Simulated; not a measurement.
# Ag (Im-3m): settings compared

The runs below take Ag through relaxation of cell and atoms, with PBEsol+D3(BJ), PBEsol+D4, RPBE+D3(BJ).

Program: an electronic-structure code. These are calculated values, not measurements. Logs are shortened: lines on timing, memory, paths and dates and some standing lists are left out, and cuts for length are marked.

## (1) The structure

Symmetry: Im-3m, No. 229, cubic system. The conventional cell has a = 3.311 Å, b = 3.311 Å, c = 3.311 Å, α = 90.00°, β = 90.00°, γ = 90.00°. Ag (site symmetry m-3m) is surrounded by 8 Ag at 2.87 Å.

This isn't the form of Ag at room conditions, which is fcc.

## (2) Relaxation of cell and atoms, PBEsol+D3(BJ)

Input file input.yaml:

```yaml
crystal:
  lattice:
    - [-1.655654, 1.655654, 1.655654]
    - [1.655654, -1.655654, 1.655654]
    - [1.655654, 1.655654, -1.655654]
  atoms:
    - { symbol: Ag, position: [0.0, 0.0, 0.0] }
hamiltonian:
  xc: pbesol
  pseudopotentials: { kind: paw }
  dispersion: d3bj
kpoints:
  mp_grid: { grid: [11, 11, 11] }
scf:
  occupations: { method: fermi_dirac, width: 0.05 }
output:
  forces: true
  stress: true
  eigenvalues: true
  write_density: true
  write_potential: true
  elf: true
  volumetric_format: npy
relax:
  f_tol: 0.01
  max_steps: 40
  cell: { stress_tol: 0.05 }
```

Potentials or basis: built-in PAW.

Run with:

```
$ dft run input.yaml --threads 2 --pin off --max-ram 5632MiB --backend cpu --events-out ev --progress --plain --runs-dir out
```

The log of the run:

```text
Warning: RAYON_NUM_THREADS=2 ignored (pool sized by the plan → 2); use --threads N
Engine: dft, aarch64-unknown-linux-gnu
Pseudopotentials: kind: paw
Pseudopotential: Ag, paw, valence charge 19, recommended cutoff 420 eV (normal), Ag.paw
Functional definition: PBEsol
  exchange = pbesol_x
  correlation = pbesol_c
Crystal: 1 atoms, lattice volume = 18.154 Å³
Basis set: ecut = 420 eV, 369 PW (Γ), exchange–correlation on 40×40×40 points (8 copies of the dense FFT grid, shifted against one another)
Bands: 14, of which v1, the nominal top of the filled ones, is band 10 counted from 1 (9 counted from 0)
Symmetry: 48 space group operations
Space group: Im-3m (ITA 229), of the structure as read, at distance tolerance 2.6e-5 Å
k-points: 56 of 1331
Non-local potential: Ag, projectors of the file, l = 0: 3, l = 1: 2, l = 2: 2, l = 3: 1
PAW form: soft (Blöchl's): semilocal exchange-correlation on the pseudo side does not see the compensation charge
PAW frozen core: Ag, regenerated for the run's functional, and the local potential with it (the file was generated under x = pbe(κ = 0.804, μ = 0.2195149727645171), c = pbe(β = 0.06672455060314922))
PAW one-centre angular grid: Ag, 590 points (default); XC on 64 Gauss nodes
Initial density: superposition of atomic densities (neutral atoms: chi_scale 0, normalization atom), corrected by the library's trained network
Initial wavefunctions: pseudopotential atomic-orbital guess
Functional: x = pbesol(κ = 0.804, μ = 0.12345679012345678), c = pbesol(β = 0.046)
SCF iter   1: F=—  HF=-7522.702001 eV  |F-HF|=—  |Δ(HF+E_count)|=         —  Δρ=9.73e-3  dr2=1.60e-2  ethr=1.77e-3  ⟨swp⟩=4.6  Hψ=3897  notcnv=0
preconditioner: auto → none  [insulator: Δε(μ)=0.183 eV  Ē_g=15.673 eV  σ=0.050 eV  W_gap=0.60  n_scr=12 (ndim 8)  ℏωp=28.9 eV  f_vac=0.000  D(μ)=0.49/eV (n_scr^D=0)  ε∞_Penn≈4.4]
SCF iter   2: F=—  HF=-7522.698392 eV  |F-HF|=—  |Δ(HF+E_count)|=   3.61e-3  Δρ=5.05e-3  dr2=3.31e-3  ethr=8.40e-5  ⟨swp⟩=2.9  Hψ=1960  notcnv=0  defer=17
SCF iter   3: F=—  HF=-7522.697351 eV  |F-HF|=—  |Δ(HF+E_count)|=   1.04e-3  Δρ=8.85e-4  dr2=3.35e-5  ethr=1.74e-5  ⟨swp⟩=2.1  Hψ=1070  notcnv=0  defer=17
SCF iter   4: F=—  HF=-7522.697342 eV  |F-HF|=—  |Δ(HF+E_count)|=   8.76e-6  Δρ=5.34e-5  dr2=1.78e-7  ethr=1.76e-7  ⟨swp⟩=2.0  Hψ=959  notcnv=0  defer=17
iter 5 did not close the SCF: its close was put off for the readings that it lacked (scf_convergence_deferred on its scf_iter line)
SCF iter   5: F=-7522.697342 eV  HF=-7522.697342 eV  |F-HF|=1.06e-9  |Δ(HF+E_count)|=   4.77e-8  Δρ=1.09e-5  dr2=9.73e-9  ethr=9.36e-10  ⟨swp⟩=2.1  Hψ=1291  notcnv=0  defer=17
SCF iter   6: F=-7522.697342 eV  HF=-7522.697342 eV  |F-HF|=2.64e-11  |Δ(HF+E_count)|=   1.93e-9  Δρ=8.63e-7  dr2=5.05e-11  ethr=5.12e-11  ⟨swp⟩=4.8  Hψ=3880  notcnv=0
SCF 1 converged in 6 iterations: F = -7522.697342 eV  dr2 = 5.05e-11
relax step   1: F+E_penalty+E_count = -7522.69734248 eV  Δ(F+E_penalty+E_count) = +0.000e0 eV  max|allowed force component| = 0.000e0 eV/Å  Δτ_max = 0.0000 Å  P = -11.955 GPa  Ω = 18.154 Å³  (6 SCF iters, dr2 threshold 1.00e-7 eV, accepted)
Crystal: 1 atoms, lattice volume = 15.626 Å³
Basis set: ecut = 420 eV, 321 PW (Γ), exchange–correlation on 40×40×40 points (8 copies of the dense FFT grid, shifted against one another)
Initial density: handed on by an earlier stage of this run
Initial wavefunctions: those handed on with the density
iter 1 solved again at ethr=2.20e-4 eV; its pass at ethr=3.10e-3 eV (dr2=4.17e-2 eV) is discarded
SCF iter   1: F=—  HF=-7522.795601 eV  |F-HF|=—  |Δ(HF+E_count)|=         —  Δρ=1.58e-2  dr2=4.18e-2  ethr=2.20e-4  ⟨swp⟩=1.0  Hψ=5365  notcnv=0
preconditioner: auto → none  [metal: Δε(μ)=0.050 eV  Ē_g=17.144 eV  σ=0.050 eV  W_gap=0.24  n_scr=0 (ndim 8)  ℏωp=31.2 eV  f_vac=0.000  D(μ)=0.68/eV (n_scr^D=0)]
SCF iter   2: F=—  HF=-7522.785557 eV  |F-HF|=—  |Δ(HF+E_count)|=   1.00e-2  Δρ=8.91e-3  dr2=6.59e-3  ethr=2.20e-4  ⟨swp⟩=2.1  Hψ=1372  notcnv=0
SCF iter   3: F=—  HF=-7522.783377 eV  |F-HF|=—  |Δ(HF+E_count)|=   2.18e-3  Δρ=2.42e-3  dr2=4.21e-4  ethr=3.47e-5  ⟨swp⟩=2.3  Hψ=1509  notcnv=0
SCF iter   4: F=—  HF=-7522.783260 eV  |F-HF|=—  |Δ(HF+E_count)|=   1.17e-4  Δρ=1.68e-4  dr2=1.29e-6  ethr=2.21e-6  ⟨swp⟩=2.0  Hψ=945  notcnv=0
SCF iter   5: F=—  HF=-7522.783228 eV  |F-HF|=—  |Δ(HF+E_count)|=   3.17e-5  Δρ=2.59e-5  dr2=6.59e-8  ethr=5.26e-10  ⟨swp⟩=8.0  Hψ=5087  notcnv=0
SCF iter   6: F=-7522.783228 eV  HF=-7522.783228 eV  |F-HF|=1.31e-10  |Δ(HF+E_count)|=   2.07e-9  Δρ=1.77e-6  dr2=1.98e-10  ethr=3.47e-10  ⟨swp⟩=4.0  Hψ=3718  notcnv=0
SCF 2 converged in 6 iterations: F = -7522.783228 eV  dr2 = 1.98e-10
relax step   2: F+E_penalty+E_count = -7522.78322830 eV  Δ(F+E_penalty+E_count) = -8.589e-2 eV  max|allowed force component| = 0.000e0 eV/Å  Δτ_max = 0.0000 Å  P = +3.856 GPa  Ω = 15.626 Å³  energy of the carried Pulay correction = +6.578e-4 eV  (6 SCF iters, dr2 threshold 1.00e-7 eV, accepted)
Crystal: 1 atoms, lattice volume = 16.175 Å³
iter 1 solved again at ethr=1.14e-5 eV; its pass at ethr=3.10e-3 eV (dr2=2.17e-3 eV) is discarded
SCF iter   1: F=—  HF=-7522.788230 eV  |F-HF|=—  |Δ(HF+E_count)|=         —  Δρ=3.70e-3  dr2=2.44e-3  ethr=1.14e-5  ⟨swp⟩=1.3  Hψ=5141  notcnv=0
preconditioner: auto → Kerker (q_TF=auto, 2.802 Å⁻¹)  [metal: Δε(μ)=0.067 eV  Ē_g=16.939 eV  σ=0.050 eV  W_gap=0.31  n_scr=12 (ndim 8)  ℏωp=30.6 eV  f_vac=0.000  D(μ)=0.65/eV (n_scr^D=0)]
SCF iter   2: F=—  HF=-7522.787615 eV  |F-HF|=—  |Δ(HF+E_count)|=   6.15e-4  Δρ=1.57e-3  dr2=3.68e-4  ethr=1.14e-5  ⟨swp⟩=2.0  Hψ=1071  notcnv=0
SCF iter   3: F=—  HF=-7522.787517 eV  |F-HF|=—  |Δ(HF+E_count)|=   9.82e-5  Δρ=6.27e-4  dr2=4.12e-5  ethr=1.94e-6  ⟨swp⟩=1.0  Hψ=794  notcnv=0
SCF iter   4: F=—  HF=-7522.787512 eV  |F-HF|=—  |Δ(HF+E_count)|=   4.55e-6  Δρ=1.03e-4  dr2=8.13e-7  ethr=2.17e-7  ⟨swp⟩=2.0  Hψ=1304  notcnv=0
SCF iter   5: F=-7522.787512 eV  HF=-7522.787512 eV  |F-HF|=3.01e-8  |Δ(HF+E_count)|=   1.61e-7  Δρ=2.16e-5  dr2=6.08e-8  ethr=5.26e-10  ⟨swp⟩=8.0  Hψ=5068  notcnv=0
SCF 3 converged in 5 iterations: F = -7522.787512 eV  dr2 = 6.08e-8
relax step   3: F+E_penalty+E_count = -7522.78751245 eV  Δ(F+E_penalty+E_count) = -4.284e-3 eV  max|allowed force component| = 0.000e0 eV/Å  Δτ_max = 0.0000 Å  P = -1.084 GPa  Ω = 16.175 Å³  energy of the carried Pulay correction = +5.066e-4 eV  (5 SCF iters, dr2 threshold 1.00e-7 eV, accepted)
Crystal: 1 atoms, lattice volume = 16.044 Å³
iter 1 solved again at ethr=5.82e-7 eV; its pass at ethr=3.10e-3 eV (dr2=1.11e-4 eV) is discarded
SCF iter   1: F=—  HF=-7522.788031 eV  |F-HF|=—  |Δ(HF+E_count)|=         —  Δρ=8.59e-4  dr2=1.29e-4  ethr=5.82e-7  ⟨swp⟩=2.1  Hψ=5007  notcnv=0
preconditioner: auto → Kerker (q_TF=auto, 2.806 Å⁻¹)  [metal: Δε(μ)=0.036 eV  Ē_g=16.985 eV  σ=0.050 eV  W_gap=0.17  n_scr=12 (ndim 8)  ℏωp=30.7 eV  f_vac=0.000  D(μ)=0.68/eV (n_scr^D=0)]
SCF iter   2: F=—  HF=-7522.788004 eV  |F-HF|=—  |Δ(HF+E_count)|=   2.72e-5  Δρ=3.62e-4  dr2=1.90e-5  ethr=5.82e-7  ⟨swp⟩=2.1  Hψ=1076  notcnv=0
SCF iter   3: F=—  HF=-7522.787997 eV  |F-HF|=—  |Δ(HF+E_count)|=   6.88e-6  Δρ=1.44e-4  dr2=2.12e-6  ethr=9.99e-8  ⟨swp⟩=1.0  Hψ=784  notcnv=0
SCF iter   4: F=-7522.787997 eV  HF=-7522.787997 eV  |F-HF|=9.02e-10  |Δ(HF+E_count)|=   1.23e-7  Δρ=2.36e-5  dr2=4.21e-8  ethr=5.26e-10  ⟨swp⟩=5.2  Hψ=4227  notcnv=0
SCF 4 converged in 4 iterations: F = -7522.787997 eV  dr2 = 4.21e-8
relax step   4: F+E_penalty+E_count = -7522.78799653 eV  Δ(F+E_penalty+E_count) = -4.841e-4 eV  max|allowed force component| = 0.000e0 eV/Å  Δτ_max = 0.0000 Å  P = -0.002 GPa  Ω = 16.044 Å³  energy of the carried Pulay correction = +5.423e-4 eV  (4 SCF iters, dr2 threshold 1.00e-7 eV, accepted)
Initial wavefunctions: pseudopotential atomic-orbital guess (no wavefunctions were taken with the density)
iter 1 solved again at ethr=1.04e-7 eV; its pass at ethr=3.10e-3 eV (dr2=1.98e-5 eV) is discarded
SCF iter   1: F=—  HF=-7522.787307 eV  |F-HF|=—  |Δ(HF+E_count)|=         —  Δρ=3.13e-4  dr2=2.75e-6  ethr=1.04e-7  ⟨swp⟩=2.3  Hψ=5770  notcnv=0
preconditioner: auto → Kerker (q_TF=auto, 2.806 Å⁻¹)  [metal: Δε(μ)=0.039 eV  Ē_g=16.993 eV  σ=0.050 eV  W_gap=0.19  n_scr=12 (ndim 8)  ℏωp=30.7 eV  f_vac=0.000  D(μ)=0.68/eV (n_scr^D=0)]
SCF iter   2: F=—  HF=-7522.787302 eV  |F-HF|=—  |Δ(HF+E_count)|=   5.28e-6  Δρ=1.52e-4  dr2=6.47e-7  ethr=1.45e-8  ⟨swp⟩=2.8  Hψ=1322  notcnv=0
SCF iter   3: F=—  HF=-7522.787296 eV  |F-HF|=—  |Δ(HF+E_count)|=   5.87e-6  Δρ=4.48e-5  dr2=7.59e-8  ethr=3.40e-9  ⟨swp⟩=2.0  Hψ=1306  notcnv=0
SCF iter   4: F=—  HF=-7522.787296 eV  |F-HF|=—  |Δ(HF+E_count)|=   2.12e-8  Δρ=3.43e-6  dr2=8.57e-10  ethr=3.99e-10  ⟨swp⟩=2.3  Hψ=1302  notcnv=0
SCF iter   5: F=—  HF=-7522.787296 eV  |F-HF|=—  |Δ(HF+E_count)|=  7.20e-10  Δρ=4.22e-7  dr2=1.86e-11  ethr=4.51e-12  ⟨swp⟩=3.0  Hψ=1309  notcnv=0
SCF iter   6: F=-7522.787296 eV  HF=-7522.787296 eV  |F-HF|=1.82e-12  |Δ(HF+E_count)|=  3.64e-12  Δρ=1.30e-7  dr2=2.20e-12  ethr=1.00e-12  ⟨swp⟩=4.0  Hψ=2610  notcnv=0
SCF 5 converged in 6 iterations: F = -7522.787296 eV  dr2 = 2.20e-12
relax step   5: F+E_penalty+E_count = -7522.78729593 eV  Δ(F+E_penalty+E_count) = +7.006e-4 eV  max|allowed force component| = 0.000e0 eV/Å  Δτ_max = 0.0000 Å  P = +0.013 GPa  Ω = 16.044 Å³  stress off target by 1.30e-2 GPa  SCF on the basis re-selected at this cell (its energy is not comparable with the rows above)  (6 SCF iters)
basis re-selected at this cell: Δ(F+E_penalty+E_count) = +7.006e-4 eV, ΔP = +0.015 GPa vs the last step (what re-selecting the basis moved, of the pressure what is left beyond the Pulay correction that the steps carried, after the strain that the cell walked since its last selection, with what the two solves' SCF thresholds leave and, on support functions, any second-order correction that the steps lacked; it is no measure of the basis error at this ecutwfc). This SCF's stress stands 1.30e-2 GPa from its target on what of the cell is left free (relax.cell.stress_tol is 5.00e-2 GPa) and its largest allowed force component is 0.00e0 eV/Å (relax.f_tol is 1.00e-2 eV/Å): within both
SCF converged after 6 iterations
Free energy (F): -7522.787296 eV
Harris-Foulkes:  -7522.787296 eV  (|F-HF|=1.82e-12)
Internal energy: -7522.782505 eV  (E = F + TS)
E sigma→0 (E₀):  -7522.784900 eV
Entropy (-TS):   -0.004791 eV (-4.791 meV/atom)
Fermi energy:    18.580049 eV
--- Per-component energies (eV) ---
  E_band       = -212.911982
  E_kinetic    = 528.247519
  E_local      = -2098.234347  (includes V_loc(G=0)·N_el)
  E_nonlocal   = 82.325757
  E_hartree    = 960.402175
  E_xc         = -184.235474
  E_vxc        = -235.113170  (∫ρ·V_xc dr)
  E_paw        = -3834.404749  (= ΣΔE_a)
  E_vpaw       = -410.942447  (= ΣTr[D̂ρ^β])
  E_aug_tail   = 0.000287  (compensation charges beyond the density's cutoff)
  E_ewald      = -2976.625531
  E_disp       = -0.580881  (pairwise vdW)
  E_core_change = 0.322739  (= ΣΔE_core)
  E_smearing   = -0.004791  (= −TS)
  E_closure    = 0.000000  (closes the sum)
  Σ components = -7522.787296   (vs F -7522.787296, Δ=0.00e0)
--- Forces (eV/Å), atoms counted from 1 ---
  atom   1  Ag    -0.00000000    -0.00000000     0.00000000
  max |Σ_I F_I| component: 6.88e-32 eV/Å
--- Stress (GPa, compression-positive) ---
        0.013028      -0.000000      -0.000000
       -0.000000       0.013028       0.000000
        0.000000       0.000000       0.013028
  P = ⅓ Tr σ = 0.0130 GPa (0.130 kbar)
--- Band table (eV; the first three rows and the last of 56) ---
  k-point 0: bands = ["-73.4116", "-36.7986", "-36.7986", "-36.7986", "10.2994", "13.4902", "13.4902", "13.4902", "14.9872", "14.9872", "36.5446", "36.5446", "36.5446", "43.5962"]
  k-point 1: bands = ["-73.4095", "-36.8160", "-36.8048", "-36.7984", "10.5844", "13.4143", "13.5003", "13.6638", "14.9067", "14.9930", "35.9736", "36.4684", "36.7855", "41.3951"]
  k-point 2: bands = ["-73.4040", "-36.8624", "-36.8215", "-36.7980", "11.3306", "13.2161", "13.5730", "14.1531", "14.7755", "15.0134", "33.6905", "35.6434", "37.4162", "39.6984"]
  k-point 55: bands = ["-73.3660", "-36.9613", "-36.9589", "-36.9589", "11.9060", "11.9286", "15.7283", "15.7283", "15.8014", "24.7157", "25.9273", "25.9273", "32.4348", "32.6885"]
--- Relaxed structure (4 steps of the walk, 4 accepted, 1 SCFs on fresh bases) ---
  F+E_penalty+E_count = -7522.78729593 eV   max|allowed force component| = 0.000e0 eV/Å   (the final SCF, on the basis selected at the relaxed cell)
  cell:  # Å, volume = 16.0441 Å³
    - [-1.588856677549121, 1.588856677549121, 1.588856677549121]
    - [1.588856677549121, -1.588856677549121, 1.588856677549121]
    - [1.588856677549121, 1.588856677549121, -1.588856677549121]
  atoms:
    - { symbol: Ag, position: [0.0, 0.0, 0.0] }
```

Wall time 2.9 s (2 threads of Arm Neoverse V1, shared host); peak memory 0.28 GiB.

Results:

```yaml
Free_energy: -7522.7873 eV
Relaxed_volume: 16.04 Å³/atom
Relaxed_cell: a = 2.752 Å, b = 2.752 Å, c = 2.752 Å, α = 109.47°, β = 109.47°, γ = 109.47°
Space_group_after_relaxing_to_0.05_Å: Im-3m (No. 229)
Energy_gained_by_relaxing: 90.0 meV/atom
Ionic_steps: 5
Pressure_after_relaxing: 0.0 GPa
Band_gap_on_the_k_mesh: none (metal or under the smearing width)
```

Step by step:
| step | energy change (eV) | largest force (eV/Å) | volume (Å³) |
| --- | --- | --- | --- |
| 1 | 0.0000 | 0.0000 | 18.15 |
| 2 | -0.0859 | 0.0000 | 15.63 |
| 3 | -0.0902 | 0.0000 | 16.18 |
| 4 | -0.0907 | 0.0000 | 16.04 |
| 5 | -0.0900 | 0.0000 | 16.04 |

Final structure:
```cif
data_structure
_symmetry_space_group_name_H-M 'P 1'
_symmetry_Int_Tables_number 1
_cell_length_a 2.7520
_cell_length_b 2.7520
_cell_length_c 2.7520
_cell_angle_alpha 109.471
_cell_angle_beta 109.471
_cell_angle_gamma 109.471
_cell_volume 16.04
loop_
_atom_site_label
_atom_site_type_symbol
_atom_site_fract_x
_atom_site_fract_y
_atom_site_fract_z
_atom_site_occupancy
Ag1 Ag 0.00000 0.00000 0.00000 1
```

Caveat: the plane-wave basis is chosen anew once the cell has moved, so the energies of steps on either side of that aren't comparable; pairwise dispersion overbinds metals, which lowers pressure and volume; the PAW data sets come from PBE, with cores solved anew for the run's functional, which leaves a small shift of forces and pressure.

## (3) Relaxation of cell and atoms, PBEsol+D4

Changes to input.yaml since step 2:

```diff
@@ -10,3 +10,3 @@
   pseudopotentials: { kind: paw }
-  dispersion: d3bj
+  dispersion: d4
 kpoints:
@@ -19,6 +19,2 @@
   eigenvalues: true
-  write_density: true
-  write_potential: true
-  elf: true
-  volumetric_format: npy
 relax:
```

Potentials or basis: built-in PAW.

Run with:

```
$ dft run input.yaml --threads 2 --pin off --max-ram 5632MiB --backend cpu --events-out ev --progress --plain --runs-dir out
```

Run time: 3.3 s. Hardware: 2 threads of Arm Neoverse V1, shared host; peak memory 0.27 GiB.

The run converged. Its results:

* Free energy: -7522.5596 eV
* Relaxed volume: 16.37 Å³/atom
* Relaxed cell: a = 2.770 Å, b = 2.770 Å, c = 2.770 Å, α = 109.47°, β = 109.47°, γ = 109.47°
* Space group after relaxing (to 0.05 Å): Im-3m (No. 229)
* Energy gained by relaxing: 61.6 meV/atom
* Ionic steps: 5
* Pressure after relaxing: 0.0 GPa
* Band gap on the k mesh: none (metal or under the smearing width)

Step by step:
| step | energy change (eV) | largest force (eV/Å) | volume (Å³) |
| --- | --- | --- | --- |
| 1 | 0.0000 | 0.0000 | 18.15 |
| 2 | -0.0476 | 0.0000 | 15.63 |
| 3 | -0.0613 | 0.0000 | 16.56 |
| 4 | -0.0622 | 0.0000 | 16.37 |
| 5 | -0.0616 | 0.0000 | 16.37 |

Final structure:
```cif
data_structure
_symmetry_space_group_name_H-M 'P 1'
_symmetry_Int_Tables_number 1
_cell_length_a 2.7705
_cell_length_b 2.7705
_cell_length_c 2.7705
_cell_angle_alpha 109.471
_cell_angle_beta 109.471
_cell_angle_gamma 109.471
_cell_volume 16.37
loop_
_atom_site_label
_atom_site_type_symbol
_atom_site_fract_x
_atom_site_fract_y
_atom_site_fract_z
_atom_site_occupancy
Ag1 Ag 0.00000 0.00000 0.00000 1
```

Levels at points of the mesh, in eV from the Fermi level:
```tsv
k point	band 6	band 7	band 8	band 9	band 10	band 11	band 12	band 13	band 14
(0.00, 0.00, 0.00)	-5.00	-5.00	-5.00	-3.56	-3.56	17.91	17.91	17.91	24.77
```

Caveat: the plane-wave basis is chosen anew once the cell has moved, so the energies of steps on either side of that aren't comparable; pairwise dispersion overbinds metals, which lowers pressure and volume; the PAW data sets come from PBE, with cores solved anew for the run's functional, which leaves a small shift of forces and pressure.

## (4) Relaxation of cell and atoms, RPBE+D3(BJ)

Changes to input.yaml since step 3:

```diff
@@ -8,5 +8,5 @@
 hamiltonian:
-  xc: pbesol
+  xc: rpbe
   pseudopotentials: { kind: paw }
-  dispersion: d4
+  dispersion: d3bj
 kpoints:
```

Run with:

```
$ dft run input.yaml --threads 2 --pin off --max-ram 5632MiB --backend cpu --events-out ev --progress --plain --runs-dir out
```

It took 3.3 s on 2 threads of Arm Neoverse V1, shared host; peak memory 0.27 GiB.

Results (log left out):

```yaml
Free_energy: -7601.6923 eV
Relaxed_volume: 14.23 Å³/atom
Relaxed_cell: a = 2.644 Å, b = 2.644 Å, c = 2.644 Å, α = 109.47°, β = 109.47°, γ = 109.47°
Space_group_after_relaxing_to_0.05_Å: Im-3m (No. 229)
Energy_gained_by_relaxing: 457.1 meV/atom
Ionic_steps: 6
Pressure_after_relaxing: 0.0 GPa
Band_gap_on_the_k_mesh: none (metal or under the smearing width)
```

Step by step:
| step | energy change (eV) | largest force (eV/Å) | volume (Å³) |
| --- | --- | --- | --- |
| 1 | 0.0000 | 0.0000 | 18.15 |
| 2 | -0.3792 | 0.0000 | 15.63 |
| 3 | -0.4209 | 0.0000 | 13.40 |
| 4 | -0.4594 | 0.0000 | 14.26 |
| 5 | -0.4594 | 0.0000 | 14.23 |
| 6 | -0.4571 | 0.0000 | 14.23 |

Final structure:
```yaml
crystal:
  lattice:
    - [-1.52659, 1.52659, 1.52659]
    - [1.52659, -1.52659, 1.52659]
    - [1.52659, 1.52659, -1.52659]
  atoms:
    - { symbol: Ag, position: [0.00000, 0.00000, 0.00000] }
```

Levels at points of the mesh, in eV from the Fermi level:
```
           k point  band 8  band 9  band 10  band 11  band 12  band 13
(0.00, 0.00, 0.00)   -5.76   -3.97    -3.97    18.23    18.23    18.23
```

Caveat: the volume moved by over 15 %; the plane-wave basis is chosen anew once the cell has moved, so the energies of steps on either side of that aren't comparable; pairwise dispersion overbinds metals, which lowers pressure and volume; the PAW data sets come from PBE, with cores solved anew for the run's functional, which leaves a small shift of forces and pressure.

## (5) Summary

```csv
level,gap on the mesh (eV),pressure (GPa),relaxed volume (Å³/atom)
PBEsol+D3(BJ),none,0.0,16.04
PBEsol+D4,none,0.0,16.37
RPBE+D3(BJ),none,0.0,14.23
```

Alike in all rows: task relaxation of cell and atoms; potentials or basis built-in PAW; no spin polarisation; cell relaxed; k mesh 11 × 11 × 11; cutoff (eV) 420; smearing fermi-dirac 0.05 eV.

Caveats: the plane-wave basis is chosen anew once the cell has moved, so the energies of steps on either side of that aren't comparable; pairwise dispersion overbinds metals, which lowers pressure and volume; the PAW data sets come from PBE, with cores solved anew for the run's functional, which leaves a small shift of forces and pressure; the volume moved by over 15 % (some runs).

Total energies depend on the potentials used, so only differences within one code and one set of settings carry meaning.
